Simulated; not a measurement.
ThH$_{2}$: frozen-core PAW against all-electron methods

```yaml
crystal:
  lattice:
    - [-2.05000, 2.05000, 2.51500]
    - [2.05000, -2.05000, 2.51500]
    - [2.05000, 2.05000, -2.51500]
  atoms:
    - { symbol: Th, position: [0.00000, 0.00000, 0.00000] }
    - { symbol: H, position: [0.75000, 0.25000, 0.50000] }
    - { symbol: H, position: [0.25000, 0.75000, 0.50000] }
```

Atom numbers follow the list: Th1, H2, H3.

Conventional cell: a = 4.100 Å, b = 4.100 Å, c = 5.030 Å, α = 90.00°, β = 90.00°, γ = 90.00°. Around Th (atom 1) lie 8 H at 2.40 Å. H (atom 2) has 4 Th at 2.40 Å and 2 H at 2.51 to 2.52 Å as nearest neighbours.

The cell comes from COD entry 2310939, which wasn't checked; take it as a given geometry.

No spin–orbit coupling, which matters for the heavy atoms here.

All numbers are computed: DFT, PBE, PAW with the program's default frozen-core files, scalar-relativistic; DFT, PBE, all-electron PAW with datasets made for the crystal, scalar-relativistic; DFT, PBE, all-electron LAPW, scalar-relativistic.

For PAW: a Γ-centred 9×9×9 k mesh, Fermi–Dirac smearing of 0.02 eV, cutoff 420 eV, no spin polarisation. The crystal-made all-electron datasets (AE datasets) take a cutoff of 280 eV at this cell. LAPW targets a basis error of 1 meV/atom. The runs share mesh, smearing and spin set-up. Plane-wave (PAW) pressures include the program's estimate of the Pulay term.

Stress and pressure are positive in compression.

Spin–orbit coupling is left out, which moves gradients at and beside heavy atoms by some per cent and at worst by a factor of two.

In a metal, gradients converge slowly with the k mesh: the values move by tens of per cent from one mesh to another, at times in sign, so only the comparison on one mesh counts.

Levels count from the Fermi level.

| quantity | PAW | AE datasets | LAPW |
| --- | --- | --- | --- |
| pressure (GPa) | ? | -3.27 | -3.27 |
| stress xx (GPa) | ? | -3.33 | -3.32 |
| stress zz (GPa) | ? | -3.17 | -3.17 |
| highest filled level at S (eV) | -2.418 | -2.419 | -2.420 |
| lowest empty level at S (eV) | 1.026 | 1.036 | 1.036 |
| highest filled level at X (eV) | -2.901 | -2.902 | -2.903 |
| lowest empty level at X (eV) | 1.064 | 1.075 | 1.075 |
| highest filled level at Γ (eV) | -0.058 | -0.060 | -0.060 |
| lowest empty level at Γ (eV) | 0.883 | 0.881 | 0.881 |
| field gradient Vzz at Th1 (10²¹ V/m²) | 0.68 | 0.73 | – |

(1) Fill in "PAW" for the row "stress zz (GPa)".

(2) What belongs in the row "stress xx (GPa)", column "PAW"?

(3) What belongs in the row "pressure (GPa)", column "PAW"?

Results:

(1) -3.22.

(2) -3.40.

(3) -3.34.

Run times: 3 timed runs behind this (inputs of 3 atoms) took 16 to 21 s of wall time each, on one thread (processor not recorded). The program was a development build.
